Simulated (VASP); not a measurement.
Set up this calculation in VASP 6.6.1, as the native input.

| Item | Value |
| --- | --- |
| Task | single point |
| Functional | PBE |
| Potentials or basis | VASP PAW PBE potentials, release 64 (As_GW, Ti_sv_GW) |
| Cutoff | 500 eV |
| k mesh | 4 × 4 × 2 |
| Occupations | gaussian, width 0.02 eV |
| Spin | no spin polarisation |
| Further INCAR settings | ALGO = Fast; EDIFF = 1e-07 |

The structure of TiAs lies in POSCAR:

```
TiAs
1.0
    3.6801875022      0.0000000000      0.0000000000
   -1.8400937511      3.1871358676      0.0000000000
    0.0000000000      0.0000000000      6.0236670400
As Ti
2 2
Direct
    0.3333333333      0.6666666667      0.2500000000
    0.6666666667      0.3333333333      0.7500000000
    0.0000000000      0.0000000000      0.0000000000
    0.0000000000      0.0000000000      0.5000000000
```

The cell is a database's computed one.

These files were run (other wordings do the same):

INCAR

```
SYSTEM = TiAs
ALGO = Fast
EDIFF = 1E-7
ENCUT = 500
GGA = PE
ISIF = 2
ISMEAR = 0
LASPH = .TRUE.
LCHARG = .FALSE.
LREAL = .FALSE.
LWAVE = .FALSE.
NELM = 60
PREC = Accurate
SIGMA = 0.02
```

KPOINTS

```
k-points
0
G
  4 4 2
  0 0 0
```

Potentials or basis: VASP PAW PBE potentials, release 64 (As_GW, Ti_sv_GW).

Launch:

```console
$ cat potpaw_PBE.64/As_GW/POTCAR potpaw_PBE.64/Ti_sv_GW/POTCAR > POTCAR
$ mpirun -np 1 vasp_std > vasp.out
```

Results of the run:

The pressure is 0.7 GPa and the band gap on the k mesh is none (metal or under the smearing width).

Caveat: the k mesh is coarse (spacing up to 0.52 Å⁻¹), so the values aren't converged.

Run time: 72 s on 1 thread of Intel(R) Xeon(R) Platinum 8488C (Sapphire Rapids), with other jobs on the host, peak memory 0.2 GiB.
